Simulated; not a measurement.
Method: DFT PBE, scalar-relativistic, plane waves, PAW. All cells share a 420 eV cutoff and Γ-centred k meshes spaced at most about 0.3 Å⁻¹ (2π included). No spin polarisation.

All energies are static (0 K, no zero-point motion).

Compare these two cells of BN, each relaxed at this level.

1. Space group R3m (No. 160), trigonal, a = 2.557 Å, c = 18.951 Å. B on its first site has 4 N at 1.57–1.58 Å; around B on its second site lie 4 N at 1.57 Å; B on its third site is surrounded by 4 N at 1.57–1.58 Å; N on its first site is surrounded by 4 B at 1.57–1.58 Å; N on its second site has 4 B at 1.57–1.58 Å; 1 more site not described.

2. Space group R3m (No. 160), trigonal, a = 2.512 Å, c = 12.538 Å. B is surrounded by 3 N at 1.45 Å; N is surrounded by 3 B at 1.45 Å.

**Question.** Which form is favoured at zero pressure, and by what margin per atom?

**Answer.** Cell 2 is lower, by 88 meV/atom. Cell 1 has space group R3m (No. 160), 6.0 Å³/atom and a gap of 5.53 eV on its mesh; cell 2 has space group R3m (No. 160), 11.4 Å³/atom and a gap of 4.39 eV. Counting N atoms around B (those within 1.25 times the shortest such distance or 1.15 times the sum of covalent radii), cell 1 has B 4 and cell 2 has B 3. Origin: cell 1, invented; cell 2, reached from a Materials Project cell. Shaken at random and relaxed again, cell 2 came back. The lowest form computed isn't among them: it has the hexagonal BN type, space group P6_3/mmc (No. 194), 11.4 Å³/atom, is reached from a Materials Project cell and lies under 1 meV/atom below the best shown. Checks on cell 1: no imaginary mode at Γ (other wave vectors untested). Checks on cell 2: phonons real on a 4×4×2 q mesh, imaginary between its points (to 20i cm⁻¹, which can come from the interpolation).

No dispersion correction is applied, so the spacing and binding between layers, chains or molecules are poorly described (R3m at 11.4 Å³/atom), and this can change margins and order among such cells. Kohn–Sham gaps at this level usually fall short of measured ones. Some candidate types were left out of the draw beforehand, so a known form may be missing.
